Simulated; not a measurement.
**Pressure against volume: LuP**

```cif
data_structure
_symmetry_space_group_name_H-M 'P 1'
_symmetry_Int_Tables_number 1
_cell_length_a 3.9059
_cell_length_b 3.9059
_cell_length_c 3.9059
_cell_angle_alpha 60.000
_cell_angle_beta 60.000
_cell_angle_gamma 60.000
_cell_volume 42.13
loop_
_atom_site_label
_atom_site_type_symbol
_atom_site_fract_x
_atom_site_fract_y
_atom_site_fract_z
_atom_site_occupancy
Lu1 Lu 0.00000 0.00000 0.00000 1
P1 P 0.50000 0.50000 0.50000 1
```

The runs use the primitive cell with vectors (0.000, 2.762, 2.762), (2.762, 0.000, 2.762), (2.762, 2.762, 0.000) Å, to which the k mesh refers.

The cell is the one relaxed in the Materials Project (mp-10192), not relaxed further here; entries there can be hypothetical.

Spin–orbit coupling is left out, though it moves levels of the heavy atoms by tenths of an eV or more.

Levels of theory: DFT, LDA, all-electron LAPW, scalar-relativistic; DFT, LDA, PAW with the program's default frozen-core files, scalar-relativistic.

For LAPW: a Γ-centred 11×11×11 k mesh, Fermi–Dirac smearing of 0.03 eV, basis error target 0.5 meV/atom, no spin polarisation. PAW takes a cutoff of 420 eV at this cell (files made with PBE, cores remade for this functional). The runs share mesh, smearing and spin set-up. Plane-wave (PAW) pressures include the program's estimate of the Pulay term.

The cell above is scaled evenly, with fractional coordinates and shape held.

| V/V(cell) | V (Å³/atom) | P, LAPW (GPa) | P, PAW (GPa) | free energy over the lowest listed, PAW (meV/atom) |
| --- | --- | --- | --- | --- |
| 0.9600 | 20.224 | -3.11 | -3.11 | 0.0 |
| 0.9800 | 20.646 | -4.85 | -4.85 | 10.5 |
| 1.0000 | 21.067 | -6.42 | -6.43 | 25.4 |
| 1.0200 | 21.488 | -7.84 | -7.85 | 44.2 |
| 1.0400 | 21.910 | ? | ? | ? |

Task: Fill in the row V/V(cell) = 1.0400.

Result: P, LAPW (GPa) = -9.13, P, PAW (GPa) = -9.14, free energy over the lowest listed, PAW (meV/atom) = 66.6.

Timing: 10 timed runs behind this (inputs of 2 atoms) took 4 to 19 s of wall time each (median 11 s), on one thread of Arm Neoverse V2. Launch command: `dft run input.yaml --threads 1 --pin off --max-ram 2048MiB --backend cpu --events-out ev --progress --plain --runs-dir out`. The hosts were shared, and the program was a development build.
